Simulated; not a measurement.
# SiC (Moissanite 3C) (F-43m): a series of runs, part 2 of 3

Earlier steps stand in the parts before.

### 4 Phonons, PBEsol

input.yaml reads:

```yaml
crystal:
  lattice:
    - [0.0, 2.179, 2.179]
    - [2.179, 0.0, 2.179]
    - [2.179, 2.179, 0.0]
  atoms:
    - { symbol: Si, position: [0.0, 0.0, 0.0] }
    - { symbol: C, position: [0.75, 0.75, 0.75] }
hamiltonian:
  xc: pbesol
  pseudopotentials: { kind: paw }
kpoints:
  mp_grid: { grid: [10, 10, 10] }
scf:
  occupations: { method: fixed }
phonons:
  method: dfpt
  dielectric: true
  rigid_motions: translations
  qmesh: [2, 2, 2]
  temperatures: { t_max: 1000, t_step: 100 }
  qpath:
    path:
      - [[0.0, 0.0, 0.0], [0.5, 0.0, 0.5], [0.5, 0.25, 0.75], [0.375, 0.375, 0.75], [0.0, 0.0, 0.0], [0.5, 0.5, 0.5], [0.625, 0.25, 0.625], [0.5, 0.25, 0.75], [0.5, 0.5, 0.5], [0.375, 0.375, 0.75]]
      - [[0.625, 0.25, 0.625], [0.5, 0.0, 0.5]]
    npoints: 8
```

Potentials or basis: built-in PAW.

Run with:

```sh
dft run input.yaml --threads 2 --pin off --max-ram 5120MiB --backend cpu --events-out ev --progress --plain --runs-dir out
```

The log of the run:

```text
Warning: phonons: the dynamical matrix that this run interpolates holds no multipole term above the dipole-dipole one, and a site of this crystal is no centre of inversion, so its interpolated transverse optical and acoustic branches and sound speeds can stay off near Gamma, and the density of states and the thermodynamics with them. What a run solves at a wave vector of phonons.qpoints, Gamma apart, where the deck admits one, is free of this, and under fd what a larger phonons.supercell samples
Warning: RAYON_NUM_THREADS=2 ignored (pool sized by the plan → 2); use --threads N
Engine: dft, aarch64-unknown-linux-gnu
Pseudopotentials: kind: paw
Pseudopotential: Si, paw, valence charge 4, recommended cutoff 420 eV (normal), Si.paw
Pseudopotential: C, paw, valence charge 4, recommended cutoff 420 eV (normal), C.paw
Functional definition: PBEsol
  exchange = pbesol_x
  correlation = pbesol_c
Crystal: 2 atoms, lattice volume = 20.692 Å³
Basis set: ecut = 420 eV, 411 PW (Γ), exchange–correlation on 48×48×48 points (8 copies of the dense FFT grid, shifted against one another)
Bands: 8, of which v1, the nominal top of the filled ones, is band 4 counted from 1 (3 counted from 0)
Symmetry: 24 space group operations
k-points: 171 of 1000 (irreducible under 4 space group operations, time reversal used)
Non-local potential: Si, projectors of the file, l = 0: 2, l = 1: 2, l = 2: 2
Non-local potential: C, projectors of the file, l = 0: 2, l = 1: 2, l = 2: 1
PAW form: soft (Blöchl's): semilocal exchange-correlation on the pseudo side does not see the compensation charge
PAW frozen core: Si, regenerated for the run's functional, and the local potential with it (the file was generated under x = pbe(κ = 0.804, μ = 0.2195149727645171), c = pbe(β = 0.06672455060314922))
PAW frozen core: C, regenerated for the run's functional, and the local potential with it (the file was generated under x = pbe(κ = 0.804, μ = 0.2195149727645171), c = pbe(β = 0.06672455060314922))
PAW one-centre angular grid: Si, 110 points (default); XC on 64 Gauss nodes
PAW one-centre angular grid: C, 110 points (default); XC on 64 Gauss nodes
Initial density: superposition of atomic densities (neutral atoms: chi_scale 0, normalization atom), corrected by the library's trained network
Initial wavefunctions: pseudopotential atomic-orbital guess
Functional: x = pbesol(κ = 0.804, μ = 0.12345679012345678), c = pbesol(β = 0.046)
SCF iter   1: F=—  HF=-868.710930 eV  |F-HF|=—  |Δ(HF+E_count)|=         —  Δρ=8.23e-3  dr2=1.69e-2  ethr=1.77e-3  ⟨swp⟩=4.8  Hψ=9652  notcnv=0  defer=285
preconditioner: auto → none  [insulator: Δε(μ)=1.138 eV  Ē_g=13.946 eV  n_scr=0 (ndim 8)  ℏωp=23.1 eV  f_vac=0.000  ε∞_Penn≈3.7]
SCF iter   2: F=—  HF=-868.706295 eV  |F-HF|=—  |Δ(HF+E_count)|=   4.63e-3  Δρ=2.41e-3  dr2=9.91e-4  ethr=2.12e-4  ⟨swp⟩=2.5  Hψ=3335  notcnv=0  defer=330
SCF iter   3: F=—  HF=-868.706019 eV  |F-HF|=—  |Δ(HF+E_count)|=   2.76e-4  Δρ=7.39e-4  dr2=7.19e-5  ethr=1.24e-5  ⟨swp⟩=2.6  Hψ=2314  notcnv=0  defer=330
SCF iter   4: F=—  HF=-868.706023 eV  |F-HF|=—  |Δ(HF+E_count)|=   3.20e-6  Δρ=1.02e-4  dr2=9.39e-7  ethr=8.98e-7  ⟨swp⟩=2.0  Hψ=2052  notcnv=0
SCF iter   5: F=—  HF=-868.706023 eV  |F-HF|=—  |Δ(HF+E_count)|=   7.97e-8  Δρ=7.93e-6  dr2=1.14e-8  ethr=1.17e-8  ⟨swp⟩=2.2  Hψ=2012  notcnv=0
SCF iter   6: F=—  HF=-868.706023 eV  |F-HF|=—  |Δ(HF+E_count)|=   2.90e-9  Δρ=1.88e-6  dr2=4.67e-10  ethr=1.42e-10  ⟨swp⟩=2.0  Hψ=1815  notcnv=0
SCF iter   7: F=-868.706023 eV  HF=-868.706023 eV  |F-HF|=0.00e0  |Δ(HF+E_count)|=  5.39e-11  Δρ=4.24e-8  dr2=2.30e-13  ethr=1.25e-12  ⟨swp⟩=7.0  Hψ=7552  notcnv=0
SCF 1 converged in 7 iterations: F = -868.706023 eV  dr2 = 2.30e-13
NSCF: frozen V_eff on 2 k-points
DFPT response loops at Γ: preconditioner auto → none (the input reference at scf.mixing.eps_inf says where Resta's filter doesn't serve); β = 0.50; Broyden in place of MSR1
── the response to a field inside a basis, on 10×10×10 k-points: an SCF that follows is theirs, and a resumed run solves both again ──
Bands: 5, of which v1, the nominal top of the filled ones, is band 4 counted from 1 (3 counted from 0)
k-points: 110 of 1000 (irreducible under 6 space group operations, time reversal used)
Initial density: handed on by an earlier stage of this run
Initial wavefunctions: pseudopotential atomic-orbital guess (no wavefunctions were taken with the density)
Eigensolver: Dense (110 Hₖ)
SCF iter   1: F=—  HF=-868.707412 eV  |F-HF|=—  |Δ(HF+E_count)|=         —  Δρ=3.71e-4  dr2=4.12e-6  ethr=1.00e-1
preconditioner: auto → none  [insulator: Δε(μ)=1.473 eV  Ē_g=10.617 eV  n_scr=0 (ndim 8)  ℏωp=23.1 eV  f_vac=0.000  ε∞_Penn≈5.7]
SCF iter   2: F=—  HF=-868.707415 eV  |F-HF|=—  |Δ(HF+E_count)|=   2.73e-6  Δρ=1.83e-4  dr2=9.79e-7  ethr=5.15e-8
SCF iter   3: F=—  HF=-868.707416 eV  |F-HF|=—  |Δ(HF+E_count)|=   1.08e-6  Δρ=3.54e-5  dr2=2.01e-7  ethr=1.22e-8
SCF iter   4: F=-868.707416 eV  HF=-868.707416 eV  |F-HF|=1.01e-10  |Δ(HF+E_count)|=   4.79e-8  Δρ=2.95e-6  dr2=5.88e-10  ethr=2.51e-9
SCF 1 converged in 4 iterations: F = -868.707416 eV  dr2 = 5.88e-10
DFPT response loops at Γ: mixed as the last ones told, above
NSCF: frozen V_eff on 47 k-points
NSCF: frozen V_eff on 564 k-points
DFPT response loops at q = (0, 0, -0.5) (fractional): preconditioner auto → Resta (q_TF=auto, 2.329 Å⁻¹)  ε∞=6.9 (no band partly filled); β = 1.00, the filter's whole step (`scf.mixing.beta` (0.50) is not read by the response loops at its default; to damp them type it under 1.00, their step now; it binds the ground state too); Broyden in place of MSR1
NSCF: frozen V_eff on 342 k-points
DFPT response loops at q = (0, -0.5, -0.5) (fractional): mixed as the last ones told, above
SCF converged after 7 iterations
Free energy (F): -868.706023 eV
Harris-Foulkes:  -868.706023 eV  (|F-HF|=0.00e0)
Internal energy: -868.706023 eV  (E = F + TS)
E sigma→0 (E₀):  -868.706023 eV
Fermi energy:    9.418304 eV
--- Per-component energies (eV) ---
  E_band       = 28.071929
  E_kinetic    = 135.250533
  E_local      = -103.791159  (includes V_loc(G=0)·N_el)
  E_nonlocal   = 51.979946
  E_hartree    = 31.535366
  E_xc         = -104.608637
  E_vxc        = -109.133560  (∫ρ·V_xc dr)
  E_paw        = -594.340963  (= ΣΔE_a)
  E_vpaw       = -9.304576  (= ΣTr[D̂ρ^β])
  E_aug_tail   = 0.000011  (compensation charges beyond the density's cutoff)
  E_ewald      = -284.783780
  E_core_change = 0.052661  (= ΣΔE_core)
  E_smearing   = -0.000000  (= −TS)
  E_closure    = -0.000000  (closes the sum)
  Σ components = -868.706023   (vs F -868.706023, Δ=0.00e0)
--- Band table (eV; the first three rows and the last of 171) ---
  k-point 0: bands = ["-6.0029", "9.4183", "9.4183", "9.4183", "15.5856", "16.6610", "16.6610", "16.6610"]
  k-point 1: bands = ["-5.8067", "8.4036", "9.2835", "9.2835", "15.8430", "16.9050", "16.9050", "16.9360"]
  k-point 2: bands = ["-5.2266", "6.2736", "8.9747", "8.9747", "15.5503", "17.2620", "17.2620", "18.1259"]
  k-point 170: bands = ["-0.9613", "2.2990", "4.2007", "5.5226", "14.4778", "17.8170", "19.2152", "20.0544"]
--- Phonons (Γ-DFPT): 2 representative perturbations + reference, on 171 of 1000 k-points (Σ response iterations 6) ---
  k mesh reduced under 4 symmetry operations, with k and −k counted as one. Each operation leaves every solved perturbation unchanged. A smaller set is not considered because the run solves the response to a homogeneous field
  ASR residual: 2.313e-5 → 0.000e0 eV/Å²; symmetrization residual: 2.322e-7 eV/Å²
  ASR residual per site (eV/Å²): 3.04e-6 2.31e-5
  Γ frequencies (cm⁻¹): 0.00 0.00 0.00 785.82 785.82 785.82
  ε∞ (high-frequency dielectric tensor):
        7.058919     0.000000    -0.000000
        0.000000     7.058919     0.000000
       -0.000000     0.000000     7.058919
  ε⁰ (static dielectric tensor: ions relaxed, cell fixed):
       10.440592    -0.000000    -0.000000
       -0.000000    10.440592    -0.000000
       -0.000000    -0.000000    10.440592
  ε⁰ − ε∞ (ionic part):
        3.381673    -0.000000    -0.000000
       -0.000000     3.381673    -0.000000
       -0.000000    -0.000000     3.381673
  softest optical mode at Γ: 785.82 cm⁻¹; the repairs (sum rule, projections) moved no ω² at Γ by more than (0.75 cm⁻¹)²
  Born effective charges Z* (e; rows j = field, columns β = displacement):
    site 0:
         2.71803   -0.00000   -0.00000
         0.00000    2.71803    0.00000
         0.00000    0.00000    2.71803
    site 1:
        -2.71803    0.00000    0.00000
        -0.00000   -2.71803   -0.00000
        -0.00000   -0.00000   -2.71803
  Z* charge neutrality: 1.037e-3 e pre-enforcement
  solved inside a basis spanned on kpoints, on 10×10×10 k-points, its susceptibility summed on 14×14×14: ε∞ is read to err by 2.0e-2, Z* by 9.6e-3 e (field_mesh: kpoints solves on kpoints); Z* is corrected for what the basis lacks
  optical modes at Γ without the LO–TO term, one row a degenerate level:
      ω (cm⁻¹)  modes    IR ((D/Å)²/amu)
        785.82      3            60.7769
  optical modes at Γ + LO–TO along q̂ = [1.0000, 0.0000, 0.0000]:
      ω (cm⁻¹)  modes    IR ((D/Å)²/amu)
        785.82      2            40.5179
        955.69      1            20.2590
  optical modes at Γ + LO–TO along q̂ = [0.0000, 1.0000, 0.0000]:
      ω (cm⁻¹)  modes    IR ((D/Å)²/amu)
        785.82      2            40.5179
        955.69      1            20.2590
  optical modes at Γ + LO–TO along q̂ = [0.0000, 0.0000, 1.0000]:
      ω (cm⁻¹)  modes    IR ((D/Å)²/amu)
        785.82      2            40.5179
        955.69      1            20.2590
--- Phonons (arbitrary-q DFPT): 3 irreducible q on the 2×2×2 mesh ---
  q = [0.0000, 0.0000, 0.0000] (star 1, of the zone-centre solve; hermiticity 2.43e-8, symmetrization 4.07e-15): -0.00 -0.00 0.00 785.82 785.82 785.82
  q = [0.0000, 0.0000, -0.5000] (star 4, 2 solved perturbations on 282 of 1000 k-point pairs; hermiticity 2.96e-9, symmetrization 4.54e-15): 254.96 254.96 606.58 760.08 760.08 823.09
  q = [0.0000, -0.5000, -0.5000] (star 3, 4 solved perturbations in 546 linear systems a pass and spin channel, the states on 171 of 1000 k-point pairs; hermiticity 1.97e-8, symmetrization 3.68e-15): 357.58 357.58 626.82 754.56 754.56 813.25
  sum rule: each row above includes the acoustic sum rule's correction from the zone centre's row sums; it moved no ω² by more than (0.72 cm⁻¹)²
  mesh force constants: q→R imaginary residual 2.88e-17; ASR residual 2.313e-5 → 0.000e0 eV/Å²; symmetrization residual 1.066e-14 eV/Å²
  interpolated dispersion: 83 rows × 6 modes
  density of states and harmonic sums: on the 24×24×24 q-mesh, interpolated from the force constants of a 2×2×2 supercell (with the dipole–dipole term)
  largest difference from the sums on the solved wave vectors: F 3.17e-2 eV, S 6.45e-5 and C_V 3.18e-5 eV/K
  zero-point energy: 0.217134 eV/cell   skipped modes (ω ≤ 0): 3   left out of the sums: 3.62e-5 of the cell's modes: C_V's classical limit lies that fraction below 3 k_B per atom; for a crystal, a wire or a layer, F and S can be off by more, and a phonons.interpolated_qmesh denser along its periods is the remedy for the sampling
```

Wall time 23 s (2 threads of Arm Neoverse V1, shared host); peak memory 0.45 GiB.

Results:

| Property | Result |
| --- | --- |
| Free energy | -868.7060 eV |
| Band gap on the k mesh | 1.24 eV, indirect (least direct gap 4.45 eV) |
| Electronic dielectric tensor (diagonal) | 7.06 |
| Born charges (mean of the diagonal) | Si +2.72; C -2.72 e |
| Highest phonon frequency, LO-TO splitting left out | 823 cm⁻¹ |
| Static dielectric tensor (diagonal) | 10.44 |

Phonon frequencies in cm⁻¹ (negative: imaginary):
```tsv
q point	frequencies
(0.000, 0.000, 0.000)	0 0 0 786 786 786
(0.000, 0.000, -0.500)	255 255 607 760 760 823
(0.000, -0.500, -0.500)	358 358 627 755 755 813
```

Electronic dielectric tensor:
```
7.06 0.00 0.00
0.00 7.06 0.00
0.00 0.00 7.06
```

Born effective charge tensors (e):
atom 1, Si
```
2.72 0.00 0.00
0.00 2.72 0.00
0.00 0.00 2.72
```
atom 2, C
```
-2.72  0.00  0.00
 0.00 -2.72  0.00
 0.00  0.00 -2.72
```

Static dielectric tensor, electrons and zone-centre modes:
```
10.44  0.00  0.00
 0.00 10.44  0.00
 0.00  0.00 10.44
```

Caveat: the q mesh is small, so phonon branches between its points and thermal values are rough; the PAW data sets come from PBE, with cores solved anew for the run's functional, which leaves a small shift of forces and pressure.

(Continued in part 3 of 3.)
